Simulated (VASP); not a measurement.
The system is SbI3.

```
CELL_PARAMETERS angstrom
3.74000 2.15929 6.96667
-3.74000 2.15929 6.96667
0.00000 -4.31858 6.96667
ATOMIC_POSITIONS crystal
Sb 0.16700 0.16700 0.16700
Sb 0.83300 0.83300 0.83300
I 0.41705 0.06958 0.75998
I 0.75998 0.41705 0.06958
I 0.06958 0.75998 0.41705
I 0.58295 0.93042 0.24002
I 0.24002 0.58295 0.93042
I 0.93042 0.24002 0.58295
```

Base run:

| Quantity | Value |
| --- | --- |
| Program | VASP 6.6.1 |
| Functional | HSE06 |
| Potentials or basis | VASP PAW PBE potentials, release 64 (Sb, I) |
| Cutoff | 520 eV |
| k mesh | 3 × 3 × 3 |
| Occupations | fermi-dirac, width 0.02 eV |
| Spin | no spin polarisation |

Its results: band gap on the k mesh 2.67 eV, direct; pressure 0.3 GPa; largest force 0.097 eV/Å.

Question: The run is repeated on the same cell with these changes: functional from HSE06 to PBEsol; cutoff from 520 eV to 600 eV; k mesh from 3 × 3 × 3 to 4 × 4 × 4. What comes out?

Answer: Band gap on the k mesh 2.04 eV, direct; pressure -0.2 GPa; largest force 0.007 eV/Å.

Several settings changed at once, so the effect can't be laid on one alone.

Caveats: the PAW data sets were made with another functional, which shifts forces and pressure a little; spin-orbit coupling is left out, which moves the levels of the heavy elements; an odd mesh through Γ misses points on the zone boundary, where band edges often lie (some runs).

Of two timed runs behind this (inputs of 8 atoms), the shorter took 5.8 min of wall time and the longer 64 min, on one MPI rank of Intel Xeon Platinum 8488C (Sapphire Rapids). Launch command: `mpirun -np 1 vasp_std > vasp.out`. The hosts were shared, so the times are rough.
